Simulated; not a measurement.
# EuSe: energy of spin spirals

Is the ferromagnetic state of EuSe stable against spirals with wavevectors from Γ to L? The runs shown use LAPW. Companion runs by PAW are cited.

Computed with an electronic-structure code (DFT, LDA, all-electron LAPW, scalar-relativistic, unless a step's input says otherwise).

## Step 1: Starting point

It takes space group Fm-3m (No. 225, cubic). Conventional cell: a = 6.191 Å, b = 6.191 Å, c = 6.191 Å, α = 90.00°, β = 90.00°, γ = 90.00°. Eu (site symmetry m-3m) is surrounded by 6 Se at 3.10 Å. Se (site symmetry m-3m) is surrounded by 6 Eu at 3.10 Å.

As a file:

```cif
data_structure
_symmetry_space_group_name_H-M 'P 1'
_symmetry_Int_Tables_number 1
_cell_length_a 4.3777
_cell_length_b 4.3777
_cell_length_c 4.3777
_cell_angle_alpha 60.000
_cell_angle_beta 60.000
_cell_angle_gamma 60.000
_cell_volume 59.32
loop_
_atom_site_label
_atom_site_type_symbol
_atom_site_fract_x
_atom_site_fract_y
_atom_site_fract_z
_atom_site_occupancy
Eu1 Eu 0.00000 0.00000 0.00000 1
Se1 Se 0.50000 0.50000 0.50000 1
```

Atoms are numbered in the order of the input: Eu1, Se2.

## Step 2: Spiral at q = 0, LAPW

The input, input.yaml:

```yaml
crystal:
  lattice:
    - [0.0, 3.0955, 3.0955]
    - [3.0955, 0.0, 3.0955]
    - [3.0955, 3.0955, 0.0]
  atoms:
    - { symbol: Eu, position: [0.0, 0.0, 0.0], spin: 6.8, spin_axis: [1.0, 0.0, 0.0] }
    - { symbol: Se, position: [0.5, 0.5, 0.5] }
magnetization:
  noncollinear: true
  spin_spiral: { q: [0.0, 0.0, 0.0] }
kpoints:
  mp_grid: { grid: [12, 12, 12] }
scf:
  occupations: { method: fermi_dirac, width: 0.05 }
hamiltonian:
  xc: lda
  pseudopotentials: { kind: all_electron, lapw: { basis_error: 0.001 } }
output:
  eigenvalues: false
```

Launch:

```bash
$ dft run input.yaml --threads 2 --pin off --max-ram 5120MiB --backend cpu --events-out ev --progress --plain --runs-dir out
```

Output:

```text
settings of this run that can trade accuracy for cost: output.eigenvalues: false. Do not mix this run's numbers with those of runs without the same settings; the input reference describes each key
LAPW: plane waves up to 7.518 Å⁻¹, error target 1.0e-3 eV per atom; small_component_spin mean_spin; Se in spheres of 1.374 Å, 24 of its electrons in bands, Dirac shells []; Eu in spheres of 1.722 Å, 33 of its electrons in bands, Dirac shells []
Engine: dft
Pseudopotentials: kind: all_electron
Pseudopotential: Eu, LAPW, valence charge 33, Koelling and Harmon's equation, gaussian nucleus
Pseudopotential: Se, LAPW, valence charge 24, Koelling and Harmon's equation, gaussian nucleus
Functional definition: SPW92
  exchange = slater_x
  correlation = pw_c
Crystal: 2 atoms, lattice volume = 59.323 Å³
Basis set: ecut = 215.35956895011563 eV, 411 PW (Γ), exchange–correlation at level 2
Bands: 70, of which v1, the nominal top of the filled ones, is band 57 counted from 1 (56 counted from 0)
Symmetry: 48 space group operations
k-points: 72 of 1728
Spin spiral: q = (0, 0, 0) of the reciprocal vectors; moments are told in the frame that turns with it, a site's in that at the site
Non-local potential: Eu, projectors of the file, none
Non-local potential: Se, projectors of the file, none
Initial density: superposition of atomic densities (chi_scale 0.1, normalization cell)
Starting moments: Σ|m| = 6.8 μB on 1 of 2 sites
Initial wavefunctions: plane waves of lowest kinetic energy (no species holds an atomic orbital)
Functional: x = slater, c = lda
iter 1 solved again at ethr=1.61e-3 eV; its pass at ethr=1.00e-1 eV (dr2=9.16e-1 eV) is discarded
SCF iter   1: F=—  HF=-360915.027181 eV  |F-HF|=—  |Δ(HF+E_count)|=         —  Δρ=2.49e-2  dr2=9.17e-1  dr2_m=2.47e-3  ethr=1.61e-3  |M|=6.75e0 ∫|m|=6.80e0 μB  β_m=0.30  ⟨swp⟩=2.0  Hψ=30716  notcnv=0
preconditioner: auto → Kerker (q_TF=auto, 2.710 Å⁻¹)  [metal: Δε(μ)=0.024 eV  Ē_g=11.130 eV  σ=0.050 eV  W_gap=0.12  n_scr=14 (ndim 8)  ℏωp=22.1 eV  f_vac=0.039  D(μ)=3.91/eV (n_scr^D=50)]
spin=Noncollinear: Kerker preconditioning applied to the charge; magnetization (m_x, m_y, m_z) channels mix plain (no charge-response kernel on spin).
SCF iter   2: F=—  HF=-360915.016165 eV  |F-HF|=—  |Δ(HF+E_count)|=   1.10e-2  Δρ=1.64e-2  dr2=3.58e-1  dr2_m=8.87e-3  ethr=1.61e-3  |M|=7.00e0 ∫|m|=7.09e0 μB  β_m=1.00  ⟨swp⟩=2.7  Hψ=16115  notcnv=0
preconditioner: auto → none  [insulator: Δε(μ)=0.318 eV  Ē_g=11.083 eV  σ=0.050 eV  W_gap=0.89  n_scr=14 (ndim 8)  ℏωp=22.1 eV  f_vac=0.045  D(μ)=0.01/eV (n_scr^D=0)  ε∞_Penn≈5.0]
SCF iter   3: F=—  HF=-360914.705881 eV  |F-HF|=—  |Δ(HF+E_count)|=   3.10e-1  Δρ=8.96e-3  dr2=9.91e-2  dr2_m=3.55e-4  ethr=6.27e-4  |M|=7.00e0 ∫|m|=7.08e0 μB  β_m=0.30  ⟨swp⟩=2.0  Hψ=15553  notcnv=0
SCF iter   4: F=—  HF=-360914.691220 eV  |F-HF|=—  |Δ(HF+E_count)|=   1.47e-2  Δρ=4.07e-3  dr2=1.40e-2  dr2_m=2.25e-3  ethr=1.74e-4  |M|=6.92e0 ∫|m|=7.01e0 μB  β_m=0.30  ⟨swp⟩=2.0  Hψ=15395  notcnv=0
SCF iter   5: F=—  HF=-360914.713439 eV  |F-HF|=—  |Δ(HF+E_count)|=   2.22e-2  Δρ=2.47e-3  dr2=5.92e-3  dr2_m=9.19e-5  ethr=2.45e-5  |M|=7.00e0 ∫|m|=7.10e0 μB  β_m=1.00  ⟨swp⟩=3.0  Hψ=16540  notcnv=0
iter 6 solved again at ethr=6.01e-8 eV; its pass at ethr=1.04e-5 eV (dr2=3.43e-5 eV) is discarded
SCF iter   6: F=—  HF=-360914.690794 eV  |F-HF|=—  |Δ(HF+E_count)|=         —  Δρ=1.74e-3  dr2=3.43e-5  dr2_m=4.11e-4  ethr=6.01e-8  |M|=6.97e0 ∫|m|=7.07e0 μB  β_m=0.30  ⟨swp⟩=2.2  Hψ=26494  notcnv=0
the basis was enlarged: its passes take 12.4 MiB over the memory plan, 2 of 2 planned eigensolver slots
SCF iter   7: F=—  HF=-360914.692213 eV  |F-HF|=—  |Δ(HF+E_count)|=   1.42e-3  Δρ=1.30e-3  dr2=2.09e-5  dr2_m=2.29e-4  ethr=6.01e-8  |M|=6.97e0 ∫|m|=7.08e0 μB  β_m=0.30  ⟨swp⟩=3.0  Hψ=15867  notcnv=0
SCF iter   8: F=—  HF=-360914.692746 eV  |F-HF|=—  |Δ(HF+E_count)|=   5.33e-4  Δρ=6.81e-4  dr2=1.06e-5  dr2_m=6.30e-5  ethr=3.66e-8  |M|=6.98e0 ∫|m|=7.08e0 μB  β_m=1.00  ⟨swp⟩=3.0  Hψ=16255  notcnv=0
SCF iter   9: F=—  HF=-360914.693372 eV  |F-HF|=—  |Δ(HF+E_count)|=   6.25e-4  Δρ=1.39e-4  dr2=2.16e-6  dr2_m=2.62e-6  ethr=1.86e-8  |M|=6.98e0 ∫|m|=7.09e0 μB  β_m=0.30  ⟨swp⟩=3.0  Hψ=16738  notcnv=0
SCF iter  10: F=—  HF=-360914.693373 eV  |F-HF|=—  |Δ(HF+E_count)|=   1.34e-6  Δρ=8.39e-5  dr2=4.34e-8  dr2_m=9.58e-7  ethr=3.78e-9  |M|=6.98e0 ∫|m|=7.09e0 μB  β_m=0.30  ⟨swp⟩=3.0  Hψ=15908  notcnv=0
Mixer restart at iter 10: flushing history
spin-set hold released at iteration 10 (site moments contracting): the magnetisation degrees of freedom join the quasi-Newton model from the next iteration; the mixer history was flushed
SCF iter  11: F=—  HF=-360914.693377 eV  |F-HF|=—  |Δ(HF+E_count)|=   4.53e-6  Δρ=7.23e-5  dr2=6.03e-7  dr2_m=7.10e-7  ethr=7.62e-11  |M|=6.98e0 ∫|m|=7.09e0 μB  β_m=0.30  ⟨swp⟩=3.0  Hψ=16787  notcnv=0
SCF iter  12: F=—  HF=-360914.693379 eV  |F-HF|=—  |Δ(HF+E_count)|=   2.05e-6  Δρ=5.23e-5  dr2=1.84e-7  dr2_m=3.72e-7  ethr=7.62e-11  |M|=6.98e0 ∫|m|=7.09e0 μB  β_m=0.18  ⟨swp⟩=3.0  Hψ=16776  notcnv=0
SCF iter  13: F=—  HF=-360914.693381 eV  |F-HF|=—  |Δ(HF+E_count)|=   1.69e-6  Δρ=3.26e-5  dr2=7.06e-8  dr2_m=1.45e-7  ethr=7.62e-11  |M|=6.98e0 ∫|m|=7.09e0 μB  β_m=0.50  ⟨swp⟩=3.0  Hψ=16518  notcnv=0
SCF iter  14: F=—  HF=-360914.693382 eV  |F-HF|=—  |Δ(HF+E_count)|=   7.63e-7  Δρ=7.40e-6  dr2=4.01e-9  dr2_m=7.44e-9  ethr=7.62e-11  |M|=6.98e0 ∫|m|=7.09e0 μB  β_m=0.70  ⟨swp⟩=3.0  Hψ=16711  notcnv=0
SCF iter  15: F=-360914.693382 eV  HF=-360914.693382 eV  |F-HF|=1.80e-9  |Δ(HF+E_count)|=   1.25e-8  Δρ=4.31e-7  dr2=1.15e-10  dr2_m=2.52e-11  ethr=1.22e-11 (applied; sched 7.03e-12)  |M|=6.98e0 ∫|m|=7.09e0 μB  ⟨swp⟩=3.0  Hψ=15966  notcnv=0
SCF 1 converged in 15 iterations: F = -360914.693382 eV  dr2 = 1.15e-10
WARN: this state was not checked for a lower one beside it: the run's test of it (scf.lower_state_search) could not run behind this SCF: none is made under non-collinear spin (noncollinear)
SCF converged after 15 iterations
Magnetization: |M| = 6.9808 μB,  M = (+6.9808, -0.0000, +0.0000) μB
Absolute magnetization: 7.0896 μB (∫|m|)
  site 0: m = (+6.8999, -0.0000, +0.0000) μB, |m| = 6.8999 μB  (R = 1.72 Å)
  site 1: m = (-0.0523, +0.0000, +0.0000) μB, |m| = 0.0523 μB  (R = 1.37 Å)
Free energy (F): -360914.693382 eV
Harris-Foulkes:  -360914.693382 eV  (|F-HF|=1.80e-9)
Internal energy: -360914.683183 eV  (E = F + TS)
E sigma→0 (E₀):  -360914.688283 eV
Entropy (-TS):   -0.010199 eV (-5.099 meV/atom)
Fermi energy:    11.731094 eV
--- Per-component energies (eV) ---
  E_band       = -4163.999402
  E_kinetic    = 387162.065002
  E_xc         = -8728.886318
  E_electrostatic = -739347.861868  (all electrons and nuclei)
  E_smearing   = -0.010199  (= −TS)
  E_closure    = 0.000000  (closes the sum)
  E_atoms      = -360896.014090  (free atoms, spherical and without spin; not in F)
  Σ components = -360914.693382   (vs F -360914.693382, Δ=0.00e0)
  Basis errors (estimates in eV, not in F): energy 1.9e-4 per atom: plane waves 1.6e-4 (9.0e-5 summed), levels above the bands 2.2e-35, relativity 1.6e-9, radial functions 3.2e-5, core shells 2.5e-8; eigenvalues (radial functions only) 1.3e-6; not estimated: angular momenta, meshes, grids; target (lapw.basis_error) 1.0e-3; muffin-tin radii Se 1.374 Å, Eu 1.722 Å
settings of this run that can trade accuracy for cost: output.eigenvalues: false. Do not mix this run's numbers with those of runs without the same settings; the input reference describes each key
```

It took 2.3 min on 2 threads of Intel Xeon at 2.60GHz (Ice Lake), shared host; peak memory 1 GiB.

Result: moment of the cell in the turning frame 6.98 μB; moments (x, y, z) Eu1 (6.90, 0.00, 0.00), Se2 (-0.05, 0.00, 0.00) μB.

## Step 3: Spiral at 0.333 of the way from Γ to L, LAPW

input.yaml: that of step 2 with these lines changed.

```diff
@@ -10,3 +10,3 @@
   noncollinear: true
-  spin_spiral: { q: [0.0, 0.0, 0.0] }
+  spin_spiral: { q: [0.1666666667, 0.1666666667, 0.1666666667] }
 kpoints:
```

Launch:

```bash
$ dft run input.yaml --threads 2 --pin off --max-ram 5120MiB --backend cpu --events-out ev --progress --plain --runs-dir out
```

Output:

```text
settings of this run that can trade accuracy for cost: output.eigenvalues: false. Do not mix this run's numbers with those of runs without the same settings; the input reference describes each key
LAPW: plane waves up to 7.518 Å⁻¹, error target 1.0e-3 eV per atom; small_component_spin mean_spin; Se in spheres of 1.374 Å, 24 of its electrons in bands, Dirac shells []; Eu in spheres of 1.722 Å, 33 of its electrons in bands, Dirac shells []
[... 7 set-up lines as earlier in the session ...]
Crystal: 2 atoms, lattice volume = 59.323 Å³
Basis set: ecut = 215.35956895011563 eV, 435 PW (Γ), exchange–correlation at level 2
Bands: 70, of which v1, the nominal top of the filled ones, is band 57 counted from 1 (56 counted from 0)
Symmetry: 6 space group operations
k-points: 189 of 1728
Spin spiral: q = (0.1666666667, 0.1666666667, 0.1666666667) of the reciprocal vectors; moments are told in the frame that turns with it, a site's in that at the site
[... 3 set-up lines as earlier in the session ...]
Starting moments: Σ|m| = 6.8 μB on 1 of 2 sites
[... 2 set-up lines as earlier in the session ...]
iter 1 solved again at ethr=1.60e-3 eV; its pass at ethr=1.00e-1 eV (dr2=9.13e-1 eV) is discarded
SCF iter   1: F=—  HF=-360915.028270 eV  |F-HF|=—  |Δ(HF+E_count)|=         —  Δρ=2.48e-2  dr2=9.14e-1  dr2_m=2.44e-3  ethr=1.60e-3  |M|=6.71e0 ∫|m|=6.80e0 μB  β_m=0.30  ⟨swp⟩=2.0  Hψ=80612  notcnv=0
preconditioner: auto → Kerker (q_TF=auto, 2.710 Å⁻¹)  [metal: Δε(μ)=0.008 eV  Ē_g=11.136 eV  σ=0.050 eV  W_gap=0.04  n_scr=14 (ndim 8)  ℏωp=22.1 eV  f_vac=0.039  D(μ)=3.66/eV (n_scr^D=26)]
spin=Noncollinear: Kerker preconditioning applied to the charge; magnetization (m_x, m_y, m_z) channels mix plain (no charge-response kernel on spin).
SCF iter   2: F=—  HF=-360915.012305 eV  |F-HF|=—  |Δ(HF+E_count)|=   1.60e-2  Δρ=1.64e-2  dr2=3.58e-1  dr2_m=8.91e-3  ethr=1.60e-3  |M|=6.98e0 ∫|m|=7.09e0 μB  β_m=1.00  ⟨swp⟩=2.7  Hψ=42235  notcnv=0
preconditioner: auto → none  [insulator: Δε(μ)=0.541 eV  Ē_g=11.081 eV  σ=0.050 eV  W_gap=0.99  n_scr=14 (ndim 8)  ℏωp=22.1 eV  f_vac=0.045  D(μ)=0.00/eV (n_scr^D=0)  ε∞_Penn≈5.0]
SCF iter   3: F=—  HF=-360914.702268 eV  |F-HF|=—  |Δ(HF+E_count)|=   3.10e-1  Δρ=8.96e-3  dr2=9.93e-2  dr2_m=4.46e-4  ethr=6.28e-4  |M|=6.95e0 ∫|m|=7.06e0 μB  β_m=0.30  ⟨swp⟩=2.0  Hψ=40883  notcnv=0
SCF iter   4: F=—  HF=-360914.689198 eV  |F-HF|=—  |Δ(HF+E_count)|=   1.31e-2  Δρ=4.14e-3  dr2=1.38e-2  dr2_m=2.35e-3  ethr=1.74e-4  |M|=6.88e0 ∫|m|=6.99e0 μB  β_m=0.30  ⟨swp⟩=2.0  Hψ=40389  notcnv=0
SCF iter   5: F=—  HF=-360914.710807 eV  |F-HF|=—  |Δ(HF+E_count)|=   2.16e-2  Δρ=2.52e-3  dr2=6.23e-3  dr2_m=8.11e-5  ethr=2.43e-5  |M|=6.96e0 ∫|m|=7.09e0 μB  β_m=1.00  ⟨swp⟩=3.0  Hψ=43722  notcnv=0
iter 6 solved again at ethr=8.68e-8 eV; its pass at ethr=1.09e-5 eV (dr2=4.94e-5 eV) is discarded
SCF iter   6: F=—  HF=-360914.688001 eV  |F-HF|=—  |Δ(HF+E_count)|=         —  Δρ=2.00e-3  dr2=4.95e-5  dr2_m=5.49e-4  ethr=8.68e-8  |M|=6.92e0 ∫|m|=7.04e0 μB  β_m=0.30  ⟨swp⟩=2.1  Hψ=69687  notcnv=0
the basis was enlarged: its passes take 12.4 MiB over the memory plan, 2 of 2 planned eigensolver slots
SCF iter   7: F=—  HF=-360914.689364 eV  |F-HF|=—  |Δ(HF+E_count)|=   1.36e-3  Δρ=1.42e-3  dr2=3.66e-5  dr2_m=2.76e-4  ethr=8.68e-8  |M|=6.92e0 ∫|m|=7.05e0 μB  β_m=0.30  ⟨swp⟩=2.9  Hψ=40978  notcnv=0
SCF iter   8: F=—  HF=-360914.689822 eV  |F-HF|=—  |Δ(HF+E_count)|=   4.58e-4  Δρ=7.29e-4  dr2=9.06e-6  dr2_m=7.39e-5  ethr=6.43e-8  |M|=6.93e0 ∫|m|=7.05e0 μB  β_m=1.00  ⟨swp⟩=3.0  Hψ=42259  notcnv=0
SCF iter   9: F=—  HF=-360914.690397 eV  |F-HF|=—  |Δ(HF+E_count)|=   5.75e-4  Δρ=1.29e-4  dr2=2.41e-6  dr2_m=3.42e-6  ethr=1.59e-8  |M|=6.92e0 ∫|m|=7.06e0 μB  β_m=0.30  ⟨swp⟩=3.0  Hψ=43669  notcnv=0
SCF iter  10: F=—  HF=-360914.690399 eV  |F-HF|=—  |Δ(HF+E_count)|=   2.06e-6  Δρ=6.70e-5  dr2=5.30e-8  dr2_m=1.21e-6  ethr=4.22e-9  |M|=6.93e0 ∫|m|=7.06e0 μB  β_m=0.30  ⟨swp⟩=3.0  Hψ=41722  notcnv=0
Mixer restart at iter 10: flushing history
spin-set hold released at iteration 10 (site moments contracting): the magnetisation degrees of freedom join the quasi-Newton model from the next iteration; the mixer history was flushed
SCF iter  11: F=—  HF=-360914.690404 eV  |F-HF|=—  |Δ(HF+E_count)|=   5.01e-6  Δρ=6.37e-5  dr2=7.94e-7  dr2_m=8.99e-7  ethr=9.29e-11  |M|=6.93e0 ∫|m|=7.06e0 μB  β_m=0.30  ⟨swp⟩=3.0  Hψ=44152  notcnv=0
SCF iter  12: F=—  HF=-360914.690404 eV  |F-HF|=—  |Δ(HF+E_count)|=   9.24e-8  Δρ=4.63e-5  dr2=2.50e-8  dr2_m=5.42e-7  ethr=9.29e-11  |M|=6.93e0 ∫|m|=7.06e0 μB  β_m=0.47  ⟨swp⟩=3.0  Hψ=43200  notcnv=0
SCF iter  13: F=—  HF=-360914.690408 eV  |F-HF|=—  |Δ(HF+E_count)|=   4.03e-6  Δρ=1.38e-5  dr2=8.04e-9  dr2_m=3.57e-8  ethr=4.38e-11  |M|=6.93e0 ∫|m|=7.06e0 μB  β_m=0.58  ⟨swp⟩=3.5  Hψ=44931  notcnv=0
SCF iter  14: F=-360914.690408 eV  HF=-360914.690408 eV  |F-HF|=2.17e-8  |Δ(HF+E_count)|=   1.38e-7  Δρ=5.56e-6  dr2=6.38e-9  dr2_m=4.64e-9  ethr=1.41e-11  |M|=6.93e0 ∫|m|=7.06e0 μB  ⟨swp⟩=3.0  Hψ=43534  notcnv=0
SCF 1 converged in 14 iterations: F = -360914.690408 eV  dr2 = 6.38e-9
WARN: this state was not checked for a lower one beside it: the run's test of it (scf.lower_state_search) could not run behind this SCF: none is made under non-collinear spin (noncollinear)
SCF converged after 14 iterations
Magnetization: |M| = 6.9258 μB,  M = (+6.9258, -0.0000, +0.0000) μB
Absolute magnetization: 7.0591 μB (∫|m|)
  site 0: m = (+6.8857, -0.0000, +0.0000) μB, |m| = 6.8857 μB  (R = 1.72 Å)
  site 1: m = (-0.0454, +0.0000, +0.0000) μB, |m| = 0.0454 μB  (R = 1.37 Å)
Free energy (F): -360914.690408 eV
Harris-Foulkes:  -360914.690408 eV  (|F-HF|=2.17e-8)
Internal energy: -360914.678297 eV  (E = F + TS)
E sigma→0 (E₀):  -360914.684353 eV
Entropy (-TS):   -0.012112 eV (-6.056 meV/atom)
Fermi energy:    11.696103 eV
--- Per-component energies (eV) ---
  E_band       = -4164.482172
  E_kinetic    = 387162.030744
  E_xc         = -8728.848376
  E_electrostatic = -739347.860665  (all electrons and nuclei)
  E_smearing   = -0.012112  (= −TS)
  E_closure    = 0.000000  (closes the sum)
  E_atoms      = -360896.014090  (free atoms, spherical and without spin; not in F)
  Σ components = -360914.690408   (vs F -360914.690408, Δ=0.00e0)
  Basis errors (estimates in eV, not in F): energy 1.9e-4 per atom: plane waves 1.6e-4 (9.1e-5 summed), levels above the bands 6.1e-36, relativity 2.0e-9, radial functions 3.2e-5, core shells 2.5e-8; eigenvalues (radial functions only) 1.1e-6; not estimated: angular momenta, meshes, grids; target (lapw.basis_error) 1.0e-3; muffin-tin radii Se 1.374 Å, Eu 1.722 Å
settings of this run that can trade accuracy for cost: output.eigenvalues: false. Do not mix this run's numbers with those of runs without the same settings; the input reference describes each key
```

Wall time 5.9 min (2 threads of Intel Xeon at 2.60GHz (Ice Lake), shared host); peak memory 1.9 GiB.

Result: moment of the cell in the turning frame 6.93 μB; moments (x, y, z) Eu1 (6.89, 0.00, 0.00), Se2 (-0.05, 0.00, 0.00) μB.

[end of part 1 of 2]
